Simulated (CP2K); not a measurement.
Crystal: AlP.

```xyz
2
Lattice="3.8544 0.0000 0.0000 1.9272 3.3380 0.0000 1.9272 1.1127 3.1471" Properties=species:S:1:pos:R:3 pbc="T T T"
P     5.7817    3.3380    2.3604
Al    0.0000    0.0000    0.0000
```

Base run:

| Property | Result |
| --- | --- |
| Program | CP2K 2026.2 |
| Functional | RPBE |
| Dispersion | D4 |
| Potentials or basis | POTENTIAL_UZH P GTH-PBE-q5, Al GTH-PBE-q3; TZVP-MOLOPT-PBE-GTH basis |
| Density cutoff | 6123 eV |
| k mesh | 8 × 8 × 8 |
| Occupations | fermi-dirac, width 0.05 eV |
| Spin | no spin polarisation |

Its results: band gap on the k mesh 1.74 eV, indirect (least direct gap 3.40 eV); pressure -2.6 GPa.

Problem. The run is repeated on the same cell with these changes: dispersion from D4 to none. What comes out?

Solution. Band gap on the k mesh 1.74 eV, indirect (least direct gap 3.40 eV); pressure 3.2 GPa.

Dispersion adds attraction, which lowers the pressure at fixed volume and, as a term added to the energy, leaves the levels alone.

Caveats: the potentials were made for another functional, which shifts forces and pressure; the basis of atomic orbitals isn't converged, which shifts pressures, moduli and gaps.

A k mesh can miss the band edges.

Wall time of the runs with 2 atoms in the input: RPBE+D4 single point, 23 s; RPBE single point, 23 s. They ran on one thread of Intel Xeon 6975P-C (Granite Rapids). Launch command: `OMP_NUM_THREADS=1 cp2k.psmp -i alp_scf.inp -o alp_scf.out`. The times give a sense of scale, and aren't a controlled comparison. The hosts were shared with other jobs, which can slow a run.
